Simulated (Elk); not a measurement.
**Band structure of GdIn**

```yaml
crystal:
  lattice:
    - [3.83000, 0.00000, 0.00000]
    - [0.00000, 3.83000, 0.00000]
    - [0.00000, 0.00000, 3.83000]
  atoms:
    - { symbol: Gd, position: [0.00000, 0.00000, 0.00000] }
    - { symbol: In, position: [0.50000, 0.50000, 0.50000] }
```

Atoms are numbered in the order listed.

The cell comes from COD entry 2310167, which wasn't checked; take it as a given geometry.

Semilocal functionals without a Hubbard term describe localised f shells poorly; where the shell is localised, the real material differs.

Runs of this kind can end on a higher state of the open shell or of the magnetic order, so this needn't be the ground state of the method.

Spin–orbit coupling is left out, though it moves levels of the heavy atoms by tenths of an eV or more.

Level of theory: Elk 11.2.3 with local patches, DFT, PBE, all-electron APW+lo, Dirac cores, scalar-relativistic bands.

The runs use a Γ-centred 9×9×9 k mesh, Fermi–Dirac smearing of 0.0816 eV, R·Kmax = 8 on the mean sphere radius, lmax = 10, spin-polarised from start moments Gd1 up, ending with a cell moment of 7.15 μB; no run of a second program bears this one out, and levels, gaps and moments can depend on Elk's basis and start.

Points in fractions of the reciprocal vectors of this cell: Γ (0, 0, 0), X (0, 0.5, 0), M (0.5, 0.5, 0), R (0.5, 0.5, 0.5). The path joins them by straight lines in the order Γ–X–M–Γ–R–X–R–M; legs that retrace an earlier one aren't tabulated. Energies are in eV from the Fermi level.

Question: Metal or insulator at this level of theory?

Answer: No gap opens: metallic or semimetallic.

Question: Tabulate bands 19 to 25 of the spin-up channel, counted from the lowest band of the run, along the path.

Answer: 
| k (1/Å) | point | band 19 | band 20 | band 21 | band 22 | band 23 | band 24 | band 25 |
| --- | --- | --- | --- | --- | --- | --- | --- | --- |
| 0.00 | Γ | -4.60 | -4.53 | -0.59 | -0.59 | 3.11 | 3.11 | 3.11 |
| 0.16 |  | -4.60 | -4.53 | -0.68 | -0.55 | 2.37 | 2.37 | 2.64 |
| 0.33 |  | -4.59 | -4.53 | -1.19 | -0.45 | 1.62 | 1.62 | 2.35 |
| 0.49 |  | -4.58 | -4.53 | -2.22 | -0.31 | 1.03 | 1.03 | 2.88 |
| 0.66 |  | -4.57 | -4.54 | -3.36 | -0.20 | 0.67 | 0.67 | 3.52 |
| 0.82 | X | -4.56 | -4.54 | -4.05 | -0.15 | 0.54 | 0.54 | 3.52 |
| 0.98 |  | -4.56 | -4.54 | -3.88 | -0.05 | 0.35 | 0.64 | 3.33 |
| 1.15 |  | -4.56 | -4.54 | -3.41 | -0.12 | 0.17 | 0.93 | 2.89 |
| 1.31 |  | -4.56 | -4.56 | -2.71 | -0.63 | 0.27 | 1.36 | 2.45 |
| 1.48 |  | -4.56 | -4.56 | -1.85 | -1.01 | -0.08 | 1.82 | 2.15 |
| 1.64 | M | -4.57 | -4.56 | -1.16 | -1.16 | -0.64 | 2.04 | 2.04 |
| 1.83 |  | -4.56 | -4.56 | -1.85 | -1.12 | 0.07 | 1.82 | 2.11 |
| 2.03 |  | -4.57 | -4.55 | -2.12 | -1.02 | 0.54 | 1.48 | 2.33 |
| 2.22 |  | -4.58 | -4.54 | -1.59 | -0.89 | 0.59 | 1.39 | 2.65 |
| 2.41 |  | -4.59 | -4.53 | -0.82 | -0.75 | 0.78 | 1.65 | 3.02 |
| 2.61 |  | -4.60 | -4.53 | -0.63 | -0.58 | 1.85 | 2.29 | 3.19 |
| 2.80 | Γ | -4.60 | -4.53 | -0.59 | -0.59 | 3.11 | 3.11 | 3.11 |
| 3.00 |  | -4.60 | -4.53 | -0.60 | -0.60 | 1.69 | 2.59 | 2.59 |
| 3.21 |  | -4.60 | -4.53 | -0.64 | -0.64 | 0.40 | 1.89 | 1.89 |
| 3.41 |  | -4.59 | -4.55 | -0.81 | -0.81 | -0.25 | 1.42 | 1.42 |
| 3.61 |  | -4.58 | -4.54 | -1.29 | -1.29 | -0.14 | 1.55 | 1.55 |
| 3.82 |  | -4.57 | -4.31 | -1.88 | -1.88 | 0.20 | 2.15 | 2.21 |
| 4.02 |  | -4.57 | -3.56 | -2.32 | -2.32 | -0.99 | 2.97 | 3.15 |
| 4.22 | R | -4.56 | -2.48 | -2.48 | -2.48 | -2.38 | 3.93 | 3.93 |
| 4.41 |  | -4.56 | -3.51 | -2.35 | -2.33 | -1.05 | 2.88 | 3.04 |
| 4.61 |  | -4.56 | -4.21 | -2.18 | -1.90 | 0.53 | 1.70 | 1.97 |
| 4.80 |  | -4.57 | -4.47 | -2.48 | -1.25 | 1.07 | 1.56 | 1.60 |
| 4.99 |  | -4.57 | -4.53 | -3.21 | -0.48 | 0.40 | 1.20 | 2.35 |
| 5.19 |  | -4.57 | -4.54 | -3.82 | -0.01 | 0.23 | 0.72 | 3.21 |
| 5.38 | X | -4.56 | -4.54 | -4.05 | -0.15 | 0.54 | 0.54 | 3.52 |
| 6.54 | R | -4.56 | -2.48 | -2.48 | -2.48 | -2.38 | 3.93 | 3.93 |
| 6.75 |  | -4.56 | -3.56 | -2.33 | -2.32 | -0.95 | 2.41 | 3.64 |
| 6.95 |  | -4.56 | -4.28 | -1.91 | -1.91 | 0.79 | 0.85 | 2.99 |
| 7.16 |  | -4.56 | -4.53 | -1.41 | -1.41 | -0.27 | 2.34 | 2.34 |
| 7.36 | M | -4.57 | -4.56 | -1.16 | -1.16 | -0.64 | 2.04 | 2.04 |

Cost: the Elk run behind this (2 atoms in its input) took 2.3 min (wall time) on one thread (processor not recorded).
